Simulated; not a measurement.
The geometry is COD entry 1523211, unchecked; take it as a test cell.

Mn3Rh: DFT, PBE, all-electron LAPW, scalar-relativistic.

```yaml
crystal:
  lattice:
    - [3.8133, 0.0, 0.0]
    - [0.0, 3.8133, 0.0]
    - [0.0, 0.0, 3.8133]
  atoms:
    - { symbol: Mn, position: [0.0, 0.5, 0.5], spin: 4.0 }
    - { symbol: Mn, position: [0.5, 0.0, 0.5], spin: 4.0 }
    - { symbol: Mn, position: [0.5, 0.5, 0.0], spin: 4.0 }
    - { symbol: Rh, position: [0.0, 0.0, 0.0] }
magnetization:
  spin_polarized: true
kpoints:
  mp_grid: { grid: [9, 9, 9] }
  band_path:
    path:
      - [0.0, 0.0, 0.0]
      - [0.0, 0.5, 0.0]
      - [0.5, 0.5, 0.0]
      - [0.0, 0.0, 0.0]
      - [0.5, 0.5, 0.5]
      - [0.0, 0.5, 0.0]
      - [0.5, 0.5, 0.5]
      - [0.5, 0.5, 0.0]
    npoints: 8
scf:
  occupations: { method: fermi_dirac, width: 0.05 }
hamiltonian:
  xc: pbe
  pseudopotentials: { kind: all_electron, lapw: { basis_error: 0.001 } }
output:
  forces: true
  stress: true
  eigenvalues: true
  populations: true
  dos: { projected: true, de: 0.2, e_range: [-14, 8] }
```

Output:

```
Mn: projections on atomic orbitals take those of the free atom 1s2 2s2 2p6 3s2 3p6 3d5 4s2, of charge +0.00 (hamiltonian.pseudopotentials.projection_atoms)
Rh: projections on atomic orbitals take those of the free atom 1s2 2s2 2p6 3s2 3p6 3d10 4s2 4p6 4d8 5s1, of charge +0.00 (hamiltonian.pseudopotentials.projection_atoms)
LAPW: plane waves up to 8.311 Å⁻¹, error target 1.0e-3 eV per atom; small_component_spin mean_spin; Mn in spheres of 1.321 Å, 15 of its electrons in bands, Dirac shells []; Rh in spheres of 1.376 Å, 27 of its electrons in bands, Dirac shells []
Engine: dft
Pseudopotentials: kind: all_electron
Pseudopotential: Mn, LAPW, valence charge 15, Koelling and Harmon's equation, gaussian nucleus
Pseudopotential: Rh, LAPW, valence charge 27, Koelling and Harmon's equation, gaussian nucleus
Functional definition: PBE
  parameter kappa = 0.804
  parameter beta = 0.06672455060314922
  exchange = pbe_x(kappa = kappa, mu = beta*pi^2/3)
  correlation = pbe_c(beta = beta)
Crystal: 4 atoms, lattice volume = 55.450 Å³
Basis set: ecut = 263.1383449874768 eV, 515 PW (Γ), exchange–correlation at level 2
Bands: 51, of which v1, the nominal top of the filled ones, is band 36 counted from 1 (35 counted from 0)
Symmetry: 48 space group operations
Space group: Pm-3m (ITA 221), of the structure as read, at distance tolerance 3.8e-5 Å
Magnetic group: BNS 221.92 (UNI 1594), of the structure as read, at distance tolerance 3.8e-5 Å
k-points: 35 of 729
Non-local potential: Mn, projectors of the file, none
Non-local potential: Rh, projectors of the file, none
Initial density: superposition of atomic densities (chi_scale 0.1, normalization cell, long waves kept (reshape's long-wave potential 0.00 eV rms))
Starting moments: Σ|m| = 12 μB on 3 of 4 sites
Initial wavefunctions: plane waves of lowest kinetic energy (no species holds an atomic orbital)
Functional: x = pbe(κ = 0.804, μ = 0.2195149727645171), c = pbe(β = 0.06672455060314922)
iter 1 solved again at ethr=1.09e-2 eV; its pass at ethr=1.00e-1 eV (dr2=7.84e0 eV) is discarded
SCF iter   1: F=—  HF=-224773.260389 eV  |F-HF|=—  |Δ(HF+E_count)|=         —  Δρ=7.09e-2 (↑5.36e-2 ↓7.09e-2)  dr2=7.84e0  dr2_m=1.17e0  M=7.416 μB ∫|m|=7.961 μB  β_m=0.30  ethr=1.09e-2  ⟨swp⟩=2.0  Hψ=23950  notcnv=0
Mixer restart at iter 1: flushing history
preconditioner: auto → Kerker (q_TF=auto, 2.850 Å⁻¹)  [metal: Δε(μ)=0.012 eV  Ē_g=7.841 eV  σ=0.050 eV  W_gap=0.06  n_scr=18 (ndim 8)  ℏωp=27.3 eV  f_vac=0.000  D(μ)=8.34/eV (n_scr^D=146)]
spin=Collinear: Kerker preconditioning applied to the charge; magnetization (m = ρ↑ − ρ↓) channel mixes plain (no charge-response kernel on spin).
SCF iter   2: F=—  HF=-224771.749450 eV  |F-HF|=—  |Δ(HF+E_count)|=    1.51e0  Δρ=2.80e-2 (↑2.80e-2 ↓2.59e-2)  dr2=2.85e0  dr2_m=5.68e-2  M=11.552 μB ∫|m|=11.572 μB  β_m=0.25  ethr=1.09e-2  ⟨swp⟩=2.0  Hψ=10422  notcnv=0
iter 3 solved again at ethr=1.00e-4 eV; its pass at ethr=3.96e-3 eV (dr2=7.22e-2 eV) is discarded
SCF iter   3: F=—  HF=-224770.706757 eV  |F-HF|=—  |Δ(HF+E_count)|=    1.04e0  Δρ=1.99e-2 (↑1.85e-2 ↓1.99e-2)  dr2=7.23e-2  dr2_m=1.74e-1  M=9.172 μB ∫|m|=9.309 μB  β_m=0.50  ethr=1.00e-4  ⟨swp⟩=2.0  Hψ=17469  notcnv=0
SCF iter   4: F=—  HF=-224771.020104 eV  |F-HF|=—  |Δ(HF+E_count)|=         —  Δρ=2.13e-2 (↑1.48e-2 ↓2.13e-2)  dr2=9.00e-1  dr2_m=7.79e-2  M=8.672 μB ∫|m|=8.900 μB  β_m=0.63  ethr=1.00e-4  ⟨swp⟩=2.3  Hψ=10788  notcnv=0
the basis was enlarged: its passes take 2.2 MiB over the memory plan, 2 of 2 planned eigensolver slots
SCF iter   5: F=—  HF=-224770.830047 eV  |F-HF|=—  |Δ(HF+E_count)|=   1.90e-1  Δρ=9.61e-3 (↑9.60e-3 ↓9.61e-3)  dr2=2.56e-2  dr2_m=4.28e-2  M=8.441 μB ∫|m|=8.651 μB  β_m=0.50  ethr=1.00e-4  ⟨swp⟩=2.0  Hψ=10703  notcnv=0
SCF iter   6: F=—  HF=-224770.775814 eV  |F-HF|=—  |Δ(HF+E_count)|=   5.42e-2  Δρ=2.00e-3 (↑1.94e-3 ↓2.00e-3)  dr2=1.75e-2  dr2_m=2.90e-4  M=8.616 μB ∫|m|=8.835 μB  β_m=0.75  ethr=3.56e-5  ⟨swp⟩=2.1  Hψ=9965  notcnv=0
SCF iter   7: F=—  HF=-224770.777153 eV  |F-HF|=—  |Δ(HF+E_count)|=   1.34e-3  Δρ=1.78e-3 (↑1.62e-3 ↓1.78e-3)  dr2=1.33e-2  dr2_m=1.86e-4  M=8.589 μB ∫|m|=8.804 μB  β_m=0.81  ethr=2.43e-5  ⟨swp⟩=2.0  Hψ=9495  notcnv=0
SCF iter   8: F=—  HF=-224770.775149 eV  |F-HF|=—  |Δ(HF+E_count)|=   2.00e-3  Δρ=4.79e-4 (↑4.79e-4 ↓3.86e-4)  dr2=1.02e-3  dr2_m=8.96e-6  M=8.632 μB ∫|m|=8.840 μB  β_m=0.91  ethr=1.85e-5  ⟨swp⟩=2.0  Hψ=9515  notcnv=0
SCF iter   9: F=—  HF=-224770.775106 eV  |F-HF|=—  |Δ(HF+E_count)|=   4.29e-5  Δρ=1.72e-4 (↑1.72e-4 ↓1.42e-4)  dr2=9.71e-5  dr2_m=3.50e-6  M=8.606 μB ∫|m|=8.813 μB  β_m=0.94  ethr=1.42e-6  ⟨swp⟩=2.0  Hψ=9826  notcnv=0
SCF iter  10: F=—  HF=-224770.775104 eV  |F-HF|=—  |Δ(HF+E_count)|=   1.76e-6  Δρ=7.63e-5 (↑7.63e-5 ↓6.72e-5)  dr2=2.68e-6  dr2_m=2.21e-6  M=8.613 μB ∫|m|=8.820 μB  β_m=0.97  ethr=1.35e-7  ⟨swp⟩=2.0  Hψ=9829  notcnv=0
SCF iter  11: F=—  HF=-224770.775105 eV  |F-HF|=—  |Δ(HF+E_count)|=   6.17e-7  Δρ=2.91e-5 (↑2.49e-5 ↓2.91e-5)  dr2=3.52e-6  dr2_m=2.88e-8  M=8.617 μB ∫|m|=8.824 μB  β_m=0.95  ethr=3.73e-9  ⟨swp⟩=2.2  Hψ=9842  notcnv=0
SCF iter  12: F=—  HF=-224770.775104 eV  |F-HF|=—  |Δ(HF+E_count)|=   8.27e-7  Δρ=5.60e-6 (↑5.60e-6 ↓4.73e-6)  dr2=6.07e-8  dr2_m=6.17e-9  M=8.619 μB ∫|m|=8.825 μB  β_m=0.94  ethr=3.73e-9  ⟨swp⟩=2.0  Hψ=9826  notcnv=0
SCF iter  13: F=—  HF=-224770.775104 eV  |F-HF|=—  |Δ(HF+E_count)|=   7.91e-8  Δρ=5.19e-6 (↑5.19e-6 ↓3.97e-6)  dr2=9.91e-9  dr2_m=9.54e-9  M=8.618 μB ∫|m|=8.825 μB  β_m=0.97  ethr=8.43e-11  ⟨swp⟩=2.1  Hψ=9831  notcnv=0
SCF iter  14: F=-224770.775104 eV  HF=-224770.775104 eV  |F-HF|=4.60e-9  |Δ(HF+E_count)|=   5.15e-9  Δρ=9.99e-7 (↑9.99e-7 ↓8.26e-7)  dr2=2.15e-9  dr2_m=1.02e-10  M=8.618 μB ∫|m|=8.825 μB  ethr=1.38e-11  ⟨swp⟩=2.0  Hψ=9826  notcnv=0
SCF 1 converged in 14 iterations: F = -224770.775104 eV  dr2 = 2.15e-9
WARN: an SCF from ferrimagnetic starting moments (-4.00, 4.00, 4.00, 0.00 Bohr magnetons, atom by atom) was not made, by what the run has read of turns of its moments that order reads lower: the deck asks for what bars it, or types moments that do (magnetization.spin_polarized, in the input reference, names some of the keys), or the run goes by scf.lower_state_search: light, the default, which as a rule tries one only behind a close that has lost an order of both signs, or on which an open d or half-filled 4f shell of a PAW file has lost a moment that was set nearer to Hund's than to what is left; or, under a Hubbard U, one that names an f shell that the input leaves bare beside given moments, or a larger moment for a shell of low spin that is given one. standard, with a start from the atoms, tries one behind each close (in a relaxation, ahead of its steps or at their end). To set out from that order, type those moments (crystal.atoms[].spin; where shells were raised to Hund's moment, beside crystal.symmetry.detect: false) under scf.lower_state_search: light. The bands of the close that named these starting moments, or of the one ahead of a search that led to it (under cold or Methfessel-Paxton smearing those of the Gaussian ahead of it) read a cost of -1469.89 meV for the turn to them, carried on from a small turn (-1469.89 by the pairs of d shells alone)
NSCF: frozen V_eff on 57 k-points
SCF converged after 14 iterations
Magnetization: 8.6184 μB (40.3092 up, 31.6908 down)
Absolute magnetization: 8.8251 μB (∫|ρ↑−ρ↓|)
Spin contamination: 0.2074 ħ² per cell (⟨S²⟩ above its minimum at these occupations)
Per-site moments (μB) at R_I (Å): [(2.82773629830222, 1.320610579632775), (2.82773629830222, 1.320610579632775), (2.82773629830222, 1.320610579632775), (0.10179391288050255, 1.3757996688862417)]
Free energy (F): -224770.775104 eV
Harris-Foulkes:  -224770.775104 eV  (|F-HF|=4.60e-9)
Internal energy: -224770.716627 eV  (E = F + TS)
E sigma→0 (E₀):  -224770.745865 eV
Entropy (-TS):   -0.058477 eV (-14.619 meV/atom)
Fermi energy:    17.699223 eV
--- Per-component energies (eV) ---
  E_band       = -3526.603777
  E_kinetic    = 231396.442248
  E_xc         = -8050.568160
  E_electrostatic = -448116.590715  (all electrons and nuclei)
  E_smearing   = -0.058477  (= −TS)
  E_closure    = 0.000000  (closes the sum)
  E_atoms      = -224736.235547  (free atoms, spherical and without spin; not in F)
  Σ components = -224770.775104   (vs F -224770.775104, Δ=0.00e0)
  Basis errors (estimates in eV, not in F): energy 2.5e-4 per atom: plane waves 1.9e-4 (1.0e-4 summed), levels above the bands 1.0e-109, relativity 2.2e-8, radial functions 6.1e-5, core shells 1.5e-7; eigenvalues (radial functions only) 2.0e-6; not estimated: angular momenta, meshes, grids; target (lapw.basis_error) 1.0e-3; muffin-tin radii Mn 1.321 Å, Rh 1.376 Å
--- Forces (eV/Å), atoms counted from 1 ---
  atom   1  Mn     0.00000000    -0.00000000     0.00000000
  atom   2  Mn     0.00000000     0.00000000     0.00000000
  atom   3  Mn     0.00000000    -0.00000000    -0.00000000
  atom   4  Rh     0.00000000    -0.00000000     0.00000000
  max |Σ_I F_I| component: 2.50e-30 eV/Å
--- Stress (GPa, compression-positive) ---
       -7.706398       0.000000       0.000000
        0.000000      -7.706398       0.000000
        0.000000       0.000000      -7.706398
  P = ⅓ Tr σ = -7.7064 GPa (-77.064 kbar)
--- Band table (eV; the first three rows and the last of 70) ---
  k-point 0 ↑: bands = ["-278.9263", "-278.9263", "-278.9263", "-278.9247", "-278.9247", "-62.7114", "-62.6582", "-62.6582", "-60.7974", "-31.5266", "-31.5266", "-31.5266", "-31.4209", "-31.4209", "-31.4209", "-31.2857", "-31.2857", "-31.2857", "-28.6635", "-28.6635", "-28.6635", "9.8948", "12.5789", "12.5789", "13.3644", "13.4610", "13.4610", "13.4610", "15.6365", "15.6365", "15.6365", "16.7167", "16.7167", "17.2998", "17.7875", "17.7875", "17.8862", "17.8862", "17.8862", "18.3833", "18.3833", "18.3833", "20.0750", "20.0750", "20.0750", "26.8087", "27.3149", "27.3149", "29.7441", "29.7441", "29.7441"]
  k-point 1 ↑: bands = ["-278.9263", "-278.9263", "-278.9263", "-278.9247", "-278.9247", "-62.7099", "-62.6596", "-62.6582", "-60.7974", "-31.5227", "-31.5227", "-31.5206", "-31.4219", "-31.4219", "-31.4212", "-31.2915", "-31.2881", "-31.2881", "-28.6654", "-28.6641", "-28.6641", "10.0418", "12.6545", "12.6603", "13.4275", "13.5143", "13.5278", "13.5278", "15.5649", "15.6882", "15.6882", "16.6490", "16.7418", "17.2382", "17.5543", "17.5543", "17.6905", "17.7276", "17.8863", "18.0938", "18.0938", "18.3827", "19.4584", "20.6939", "20.6939", "26.9382", "27.2993", "27.9782", "29.4890", "29.6340", "29.6340"]
  k-point 2 ↑: bands = ["-278.9263", "-278.9263", "-278.9263", "-278.9247", "-278.9247", "-62.7058", "-62.6635", "-62.6581", "-60.7976", "-31.5117", "-31.5117", "-31.5038", "-31.4255", "-31.4255", "-31.4220", "-31.3077", "-31.2945", "-31.2945", "-28.6704", "-28.6655", "-28.6655", "10.4706", "12.8334", "12.8840", "13.6075", "13.6682", "13.7267", "13.7267", "15.3646", "15.8387", "15.8387", "16.4606", "16.7758", "16.7758", "16.8141", "17.0466", "17.4106", "17.5830", "17.7293", "17.7293", "17.8867", "18.1868", "18.3813", "21.8646", "21.8646", "26.9737", "27.2568", "28.8205", "28.8205", "28.9478", "29.4838"]
  k-point 34 ↓: bands = ["-278.9096", "-278.9096", "-278.9096", "-278.8759", "-278.8759", "-60.6558", "-59.6225", "-59.6208", "-59.6208", "-28.7413", "-28.7413", "-28.7343", "-28.5748", "-28.3479", "-28.3479", "-28.3462", "-28.3455", "-28.3367", "-28.3367", "-28.2776", "-28.2776", "13.4978", "13.5528", "13.5528", "14.6588", "15.7976", "15.7976", "17.2301", "17.4552", "17.4552", "17.6739", "17.9447", "17.9934", "17.9934", "18.3100", "18.3100", "18.3683", "19.9353", "19.9353", "20.1579", "20.1579", "20.3869", "20.6016", "20.7154", "20.7154", "25.3141", "25.6101", "25.6101", "25.9950", "34.9217", "34.9217"]
--- Löwdin populations: 4 sites ---
  site symbol       q [e]    m [muB]
     0     Mn     24.6651     2.8908
     1     Mn     24.6651     2.8908
     2     Mn     24.6651     2.8908
     3     Rh     45.3015     0.0631
  spilling = 0.005860 (of n_electrons = 120.000000)
```

populations.tsv:

```
# site	symbol	l	j	q_up	q_dn
# orbitals = lowdin
# n_electrons = 120.000000
# spilling = 0.005860
# projection_atom_Mn: 1s2 2s2 2p6 3s2 3p6 3d5 4s2
# projection_atom_Rh: 1s2 2s2 2p6 3s2 3p6 3d10 4s2 4p6 4d8 5s1
0	Mn	0_1S	-	0.999994	0.999994
0	Mn	0_2S	-	0.999645	0.999659
0	Mn	0_3S	-	0.990967	0.991443
0	Mn	0_4S	-	0.447572	0.475319
0	Mn	1_2P	-	2.999996	2.999996
0	Mn	1_3P	-	2.998987	2.998459
0	Mn	2_3D	-	4.340793	1.422286
1	Mn	0_1S	-	0.999994	0.999994
1	Mn	0_2S	-	0.999645	0.999659
1	Mn	0_3S	-	0.990967	0.991443
1	Mn	0_4S	-	0.447572	0.475319
1	Mn	1_2P	-	2.999996	2.999996
1	Mn	1_3P	-	2.998987	2.998459
1	Mn	2_3D	-	4.340793	1.422286
2	Mn	0_1S	-	0.999994	0.999994
2	Mn	0_2S	-	0.999645	0.999659
2	Mn	0_3S	-	0.990967	0.991443
2	Mn	0_4S	-	0.447572	0.475319
2	Mn	1_2P	-	2.999996	2.999996
2	Mn	1_3P	-	2.998987	2.998459
2	Mn	2_3D	-	4.340793	1.422286
3	Rh	0_1S	-	0.999999	0.999999
3	Rh	0_2S	-	0.999959	0.999957
3	Rh	0_3S	-	0.999330	0.999294
3	Rh	0_4S	-	0.988582	0.987953
3	Rh	0_5S	-	0.462864	0.530833
3	Rh	1_2P	-	3.000000	3.000000
3	Rh	1_3P	-	2.999988	2.999984
3	Rh	1_4P	-	2.998120	2.997405
3	Rh	2_3D	-	4.999997	4.999996
3	Rh	2_4D	-	4.233468	4.103746
```

Runs of this kind can end on a higher state of the open shell or of the magnetic order, so this needn't be the ground state of the method.

The run behind this (4 atoms in its input) took 1.9 min (wall time) on one thread (processor not recorded). The program was a development build.
